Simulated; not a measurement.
## Calculated with an electronic-structure code: CaTiO3, relaxation

Input:

```yaml
crystal:
  lattice:
    - [-2.71880798, 2.71880798, 3.84838112]
    - [2.71880798, -2.71880798, 3.84838112]
    - [2.71880798, 2.71880798, -3.84838112]
  atoms:
    - { symbol: Ca, position: [0.75, 0.25, 0.5] }
    - { symbol: Ca, position: [0.25, 0.75, 0.5] }
    - { symbol: Ti, position: [0.0, 0.0, 0.0] }
    - { symbol: Ti, position: [0.5, 0.5, 0.0] }
    - { symbol: O, position: [0.25, 0.25, 0.0] }
    - { symbol: O, position: [0.75, 0.75, 0.0] }
    - { symbol: O, position: [0.7284, 0.2284, 0.9568] }
    - { symbol: O, position: [0.2284, 0.2716, 0.5] }
    - { symbol: O, position: [0.2716, 0.7716, 0.0432] }
    - { symbol: O, position: [0.7716, 0.7284, 0.5] }
  symmetry: { tolerance: 0.0003 }
kpoints:
  mp_grid: { grid: [6, 6, 6], shift: [0, 0, 0] }
magnetization:
  spin_polarized: false
scf:
  occupations: { method: fermi_dirac, width: 0.0869 }
  lower_state_search: "off"
hamiltonian:
  pseudopotentials: { kind: paw }
  xc: pbe
basis:
  ecutwfc: 420
  fft_grid_basis: typed
relax:
  max_steps: 80
  cell: { p_target: 0.0 }
  f_tol: 0.03
output:
  forces: true
  stress: true
  eigenvalues: true
  bader: true
  populations: true
  elf: true
  write_potential: true
  volumetric_format: npy
  dos:
    e_range: [-12, 8]
    de: 0.05
    projected: { site_lists: { Ca: [Ca], O: [O], Ti: [Ti] } }
  write_density: true
checkpoint:
  read: saved_state
```

The command:

```bash
dft run input.yaml --threads 2 --pin off --max-ram 3584MiB --backend cpu --events-out ev --progress --plain --runs-dir out
```

Origin of the cell: a database entry, scaled a little.

The saved state is a converged single point of the same cell.

Steps («new basis» is an SCF on plane waves selected anew at the same cell):

```csv
step,ΔF (meV/atom),max force component (eV/Å),P (GPa),volume (Å³),SCF iterations,step was
1,0.0,0.259,4.56,113.79,6,accepted
2,-11.0,0.274,0.73,115.74,6,accepted
3,-31.0,0.043,-4.41,117.62,6,accepted
4,-35.0,0.029,-2.76,116.19,6,accepted
5,-37.3,0.005,0.08,114.35,6,accepted
6,-37.2,0.000,0.00,114.39,6,accepted
7,-37.6,0.000,0.05,114.39,6,new basis
8,-37.6,0.000,0.00,114.41,6,accepted
9,-37.6,0.000,0.00,114.41,7,new basis
```

Step 1, with forces in eV/Å:

```xyz
10
Lattice="-2.719 2.719 3.848 2.719 -2.719 3.848 2.719 2.719 -3.848" Properties=species:S:1:pos:R:3:forces:R:3 pbc="T T T" step=1
Ca    0.000    2.719    1.924    0.000    0.000    0.000
Ca    2.719    0.000    1.924    0.000    0.000    0.000
Ti    0.000    0.000    0.000    0.000    0.000    0.000
Ti    0.000    0.000    3.848    0.000    0.000    0.000
O     0.000    0.000    1.924    0.000    0.000    0.000
O     0.000    0.000    5.773    0.000    0.000    0.000
O     1.242    3.961    0.000   -0.259   -0.259    0.000
O     1.477    1.242    0.000    0.259   -0.259    0.000
O     1.477   -1.242    3.848    0.259    0.259    0.000
O     1.242    1.477    3.848   -0.259    0.259    0.000
```

Step 2, with forces in eV/Å:

```xyz
10
Lattice="-2.731 2.731 3.879 2.731 -2.731 3.879 2.731 2.731 -3.879" Properties=species:S:1:pos:R:3:forces:R:3 pbc="T T T" step=2
Ca    0.000    2.731    1.939    0.000    0.000    0.000
Ca    2.731    0.000    1.939    0.000    0.000    0.000
Ti    0.000    0.000    0.000    0.000    0.000    0.000
Ti    0.000    0.000    3.879    0.000    0.000    0.000
O     0.000    0.000    1.939    0.000    0.000    0.000
O     0.000    0.000    5.818    0.000    0.000    0.000
O     1.208    3.940    0.000   -0.274   -0.274    0.000
O     1.523    1.208    0.000    0.274   -0.274    0.000
O     1.523   -1.208    3.879    0.274    0.274    0.000
O     1.208    1.523    3.879   -0.274    0.274    0.000
```

Step 3, with forces in eV/Å:

```xyz
10
Lattice="-2.737 2.737 3.926 2.737 -2.737 3.926 2.737 2.737 -3.926" Properties=species:S:1:pos:R:3:forces:R:3 pbc="T T T" step=3
Ca    0.000    2.737    1.963    0.000    0.000    0.000
Ca    2.737    0.000    1.963    0.000    0.000    0.000
Ti    0.000    0.000    0.000    0.000    0.000    0.000
Ti    0.000    0.000    3.926    0.000    0.000    0.000
O     0.000    0.000    1.963    0.000    0.000    0.000
O     0.000    0.000    5.889    0.000    0.000    0.000
O     1.072    3.808    0.000   -0.043   -0.043    0.000
O     1.665    1.072    0.000    0.043   -0.043    0.000
O     1.665   -1.072    3.926    0.043    0.043    0.000
O     1.072    1.665    3.926   -0.043    0.043    0.000
```

Step 4, with forces in eV/Å:

```xyz
10
Lattice="-2.722 2.722 3.921 2.722 -2.722 3.921 2.722 2.722 -3.921" Properties=species:S:1:pos:R:3:forces:R:3 pbc="T T T" step=4
Ca    0.000    2.722    1.961    0.000    0.000    0.000
Ca    2.722    0.000    1.961    0.000    0.000    0.000
Ti    0.000    0.000    0.000    0.000    0.000    0.000
Ti    0.000    0.000    3.921    0.000    0.000    0.000
O     0.000    0.000    1.961    0.000    0.000    0.000
O     0.000    0.000    5.882    0.000    0.000    0.000
O     1.041    3.763    0.000    0.029    0.029    0.000
O     1.680    1.041    0.000   -0.029    0.029    0.000
O     1.680   -1.041    3.921   -0.029   -0.029    0.000
O     1.041    1.680    3.921    0.029   -0.029    0.000
```

Step 9, with forces in eV/Å:

```xyz
10
Lattice="-2.704 2.704 3.913 2.704 -2.704 3.913 2.704 2.704 -3.913" Properties=species:S:1:pos:R:3:forces:R:3 pbc="T T T" step=9
Ca    0.000    2.704    1.956    0.000    0.000    0.000
Ca    2.704    0.000    1.956    0.000    0.000    0.000
Ti    0.000    0.000    0.000    0.000    0.000    0.000
Ti    0.000    0.000    3.913    0.000    0.000    0.000
O     0.000    0.000    1.956    0.000    0.000    0.000
O     0.000    0.000    5.869    0.000    0.000    0.000
O     1.034    3.737    0.000    0.000    0.000    0.000
O     1.670    1.034    0.000    0.000    0.000    0.000
O     1.670   -1.034    3.913    0.000    0.000    0.000
O     1.034    1.670    3.913    0.000    0.000    0.000
```

- Free energy lowered by: 37.6 meV/atom
- Volume change: 0.55 %
- Final pressure: 0.00 GPa
- Relaxation steps listed: 9
- Formation energy (elements under the same functional, gases as molecules, uncorrected): -3.124 eV/atom

Caveats: the relaxation held the start's symmetry, so the end may be a saddle point.

The run took 110 s on 2 threads of Arm Neoverse V1, on a shared host, peak memory 0.51 GiB, from a saved density.
